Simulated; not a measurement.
These are results of DFT PBE, scalar-relativistic, plane waves, PAW, not measurements. All cells share a 420 eV cutoff and Γ-centred k meshes spaced at most about 0.3 Å⁻¹ (about 0.25 or finer for metals, 2π included). Spin is collinear in cells that carry moments; the others ran without spin or lost their moments.

These are static total energies at zero pressure.

Two forms of Mn₃B₄ were relaxed alike.

1. (no moments)

Space group P6_3/mmc (No. 194). a = 2.967 Å, b = 2.967 Å, c = 14.894 Å, α = 90.00°, β = 90.00°, γ = 120.00°
```tsv
atom	site	symmetry	x	y	z
Mn	2c	-6m2	0.3333	0.6667	0.2500
Mn	4f	3m.	0.3333	0.6667	0.0716
B	4e	3m.	0.0000	0.0000	0.3467
B	4f	3m.	0.6667	0.3333	0.3486
```

2. (parallel moments up to 0.4 μB)

Space group I-43d (No. 220). a = 6.064 Å, b = 6.064 Å, c = 6.064 Å, α = 90.00°, β = 90.00°, γ = 90.00°
```json
{"atom": "Mn", "site": "12a", "symmetry": "-4..", "x": "0.1250", "y": "0.0000", "z": "0.7500"}
{"atom": "B", "site": "16c", "symmetry": ".3.", "x": "0.1644", "y": "0.6644", "z": "0.8356"}
```

Problem. Which is lower in energy, and by how much?

Solution. Cell 1 is lower, by 265 meV/atom. Cell 1 has space group P6_3/mmc (No. 194), 8.1 Å³/atom and no gap on its mesh; cell 2 has space group I-43d (No. 220), 8.0 Å³/atom and no gap. Counting B atoms around Mn (those within 1.25 times the shortest such distance or 1.15 times the sum of covalent radii, 1.27 where that leaves under three; a slash parts the counts of unlike sites), cell 1 has Mn 6/12 and cell 2 has Mn 8. Cell 1 holds B–B nets (shortest 1.71 Å); in cell 2 the shortest B–B distance is 2.25 Å. Their magnetic states differ too. In cell 1, Mn on a site of symmetry -6m2 has 12 B at 2.24–2.26 Å; Mn on a site of symmetry 3m has 6 B at 2.09–2.10 Å; B on its first site has 3 B at 1.71 Å, 3 Mn at 2.10 Å and 3 Mn at 2.24 Å; 1 more site not described. In cell 2, Mn is surrounded by 8 B at 2.08–2.11 Å; B has 6 Mn at 2.08–2.11 Å and 3 B at 2.25 Å. Both come from invented guesses. The lowest form computed isn't among them: it has space group Immm (No. 71), 8.0 Å³/atom, is reached from a cell as deposited in COD and lies 184 meV/atom below the best shown.

The magnetic state reached may not be the lowest. Cells relaxed within their symmetry can be saddle points. Some candidate types were left out of the draw beforehand, so a known form may be missing.
